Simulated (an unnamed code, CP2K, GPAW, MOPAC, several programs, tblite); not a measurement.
**Many methods on one cell: Al2ZnSe4 (I-4)**

Al2ZnSe4 (started from an entry of an open crystallographic database), relaxed with r2SCAN in the unnamed code, was computed with several methods. It is tetragonal, I-4 (No. 82); a = 5.573 Å, c = 10.901 Å in the conventional setting, 24.18 Å³ an atom. Al is surrounded by 4 Se at 2.40 Å; Zn is surrounded by 4 Se at 2.47 Å; Se is surrounded by 2 Al at 2.40 Å and 1 Zn at 2.47 Å. The values are computed, spin-unpolarised, and not measurements.

```cif
data_structure
_symmetry_space_group_name_H-M 'P 1'
_symmetry_Int_Tables_number 1
_cell_length_a 6.7259
_cell_length_b 6.7259
_cell_length_c 6.7259
_cell_angle_alpha 131.054
_cell_angle_beta 131.054
_cell_angle_gamma 71.727
_cell_volume 169.27
loop_
_atom_site_label
_atom_site_type_symbol
_atom_site_fract_x
_atom_site_fract_y
_atom_site_fract_z
_atom_site_occupancy
Al1 Al 0.75000 0.25000 0.50000 1
Al2 Al 0.50000 0.50000 0.00000 1
Zn1 Zn 0.00000 0.00000 0.00000 1
Se1 Se 0.38007 0.39272 0.51021 1
Se2 Se 0.60728 0.11748 0.98735 1
Se3 Se 0.88252 0.86986 0.48979 1
Se4 Se 0.13014 0.61993 0.01265 1
```

Gaps and times are for a single point on this cell; volume and bulk modulus come from each method's own relaxation or energy curve at fixed shape, which is too stiff where a cell has free coordinates or axes. Times are rough, from shared hosts (Arm Neoverse V1), and each method has its own mesh and cell size. A double dagger marks a value from a curve with shape and coordinates held. PM7 (MOPAC): levels, charges or heat of formation failed a check of plausibility, so no values are given. PM6 (MOPAC), PM7 (MOPAC), GFN1-xTB (tblite), GFN2-xTB (tblite) treat a cluster of cells at its zone centre, which samples few k points: where these miss a band edge, the gap comes out too large for that reason alone. Gaps from k meshes are read at a limited set of points (mesh, symmetry points, PBE's band edges), so each method's own least gap may be somewhat smaller. xTB and the PM methods were fitted mostly to molecules, and can miss a solid's gap by electronvolts. Minimal bases can be far off for gaps. GLLB-SC's gap includes the derivative discontinuity. d marks a direct gap, i an indirect one (no mark: not told apart), a dash a value that wasn't computed or didn't pass its checks.

```tsv
method	kind	gap (eV)	own volume (Å³/atom)	bulk modulus (GPa)	atoms computed	processor time
GFN1-xTB (tblite)	tight binding	0.92	24.23‡	58‡	56	–
light PBE (260 eV, its own mesh)	light plane-wave	2.28 d	–	–	7	3.9 s
PM6 (MOPAC)	semi-empirical	5.08	–	–	56	–
GFN2-xTB (tblite)	tight binding	3.38	25.14‡	49‡	56	–
PM7 (MOPAC)	semi-empirical	–	–	–	56	–
PBE/SZV (CP2K)	small basis	2.49 d	–	–	7	–
PBE	semilocal	2.28 d	24.84	58‡	7	35 s
PBE/DZVP (CP2K)	small basis	2.30 d	25.05‡	57‡	7	–
GLLB-SC (GPAW)	model potential	3.84	–	–	7	–
r2SCAN	semilocal	2.87 d	24.18	66‡	7	80 s
```

Against r2SCAN (2.87 eV) the nearest gap at the points sampled is that of PBE/SZV (CP2K) (-0.38 eV) and the farthest that of PM6 (MOPAC) (+2.21 eV). r2SCAN is only a yardstick of convenience: semilocal gaps usually lie below measured ones, which GLLB-SC and hybrids aim to mend.

Volumes against r2SCAN's: PBE +2.7 %.

Spin-orbit coupling is left out.
